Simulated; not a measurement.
Geometry optimisation: input, command and trajectory.

```yaml
crystal:
  lattice:
    - [-3.1823035774, 3.1823035774, 2.8436880509]
    - [3.1823035774, -3.1823035774, 2.8436880509]
    - [3.1823035774, 3.1823035774, -2.8436880509]
  atoms:
    - { symbol: Sc, position: [0.6781530387, 0.1781530387, 0.8563060773] }
    - { symbol: Sc, position: [0.1781530387, 0.3218469613, 0.5] }
    - { symbol: Sc, position: [0.3218469613, 0.8218469613, 0.1436939227] }
    - { symbol: Sc, position: [0.8218469613, 0.6781530387, 0.5] }
    - { symbol: Co, position: [0.25, 0.25, 0.0] }
    - { symbol: Co, position: [0.75, 0.75, 0.0] }
basis:
  ecutwfc: 420
kpoints:
  mp_grid: { grid: [8, 8, 8] }
hamiltonian:
  xc: pbe
scf:
  occupations: { method: gaussian, width: 0.1 }
output:
  forces: true
  stress: true
  eigenvalues: true
relax:
  adjacent_minimum: "off"
  f_tol: 0.01
  max_steps: 30
  cell: { stress_tol: 0.1, fix: [volume] }
```

```bash
dft run input.yaml --threads 1 --pin off --max-ram 2560MiB --backend cpu --events-out ev --progress --plain --runs-dir out
```

The calculation used DFT PBE, scalar-relativistic, plane waves, PAW.

The volume is held at 1.03 times that of the relaxed cell.

Of 4 frames 3 are shown, positions in Å and forces in eV/Å; the SCF threshold varies from step to step. Steps run on the plane waves of an earlier cell, with a Pulay correction in the pressure. The basis is chosen afresh for the last frame, the zero of the energies, and at times for earlier ones too; energy and pressure step there, also at an unchanged geometry. The mark taken_back stands on steps that the optimiser undid.

```xyz
6
Lattice="-3.1823 3.1823 2.8437 3.1823 -3.1823 2.8437 3.1823 3.1823 -2.8437" Properties=species:S:1:pos:R:3:forces:R:3 pbc="T T T" step=1 free_energy_over_end_meV_per_atom=0.13 pressure_GPa=-2.52
Sc    1.1339    4.3162    0.0000    0.0316    0.0316    0.0000
Sc    2.0484    1.1339    0.0000   -0.0316    0.0316    0.0000
Sc    2.0484   -1.1339    2.8437   -0.0316   -0.0316    0.0000
Sc    1.1339    2.0484    2.8437    0.0316   -0.0316    0.0000
Co    0.0000    0.0000    1.4218    0.0000    0.0000    0.0000
Co    0.0000    0.0000    4.2655    0.0000    0.0000    0.0000
6
Lattice="-3.1825 3.1825 2.8433 3.1825 -3.1825 2.8433 3.1825 3.1825 -2.8433" Properties=species:S:1:pos:R:3:forces:R:3 pbc="T T T" step=2 free_energy_over_end_meV_per_atom=0.86 pressure_GPa=-2.25 taken_back
Sc    1.1547    4.3373    0.0000   -0.0810   -0.0810    0.0000
Sc    2.0278    1.1547    0.0000    0.0810   -0.0810    0.0000
Sc    2.0278   -1.1547    2.8433    0.0810    0.0810    0.0000
Sc    1.1547    2.0278    2.8433   -0.0810    0.0810    0.0000
Co    0.0000    0.0000    1.4216    0.0000    0.0000    0.0000
Co    0.0000    0.0000    4.2649    0.0000    0.0000    0.0000
6
Lattice="-3.1805 3.1805 2.8468 3.1805 -3.1805 2.8468 3.1805 3.1805 -2.8468" Properties=species:S:1:pos:R:3:forces:R:3 pbc="T T T" step=4 free_energy_over_end_meV_per_atom=0.00 pressure_GPa=-2.44
Sc    1.1397    4.3202    0.0000   -0.0018   -0.0018    0.0000
Sc    2.0409    1.1397    0.0000    0.0018   -0.0018    0.0000
Sc    2.0409   -1.1397    2.8468    0.0018    0.0018    0.0000
Sc    1.1397    2.0409    2.8468   -0.0018    0.0018    0.0000
Co    0.0000    0.0000    1.4234    0.0000    0.0000    0.0000
Co    0.0000    0.0000    4.2702    0.0000    0.0000    0.0000
```

The run took 80 s on 1 thread of Intel(R) Xeon(R) Platinum 8488C (Sapphire Rapids), with other jobs on the host, peak memory 0.61 GiB.

Spin polarisation was left out, and a magnetic state may lie lower.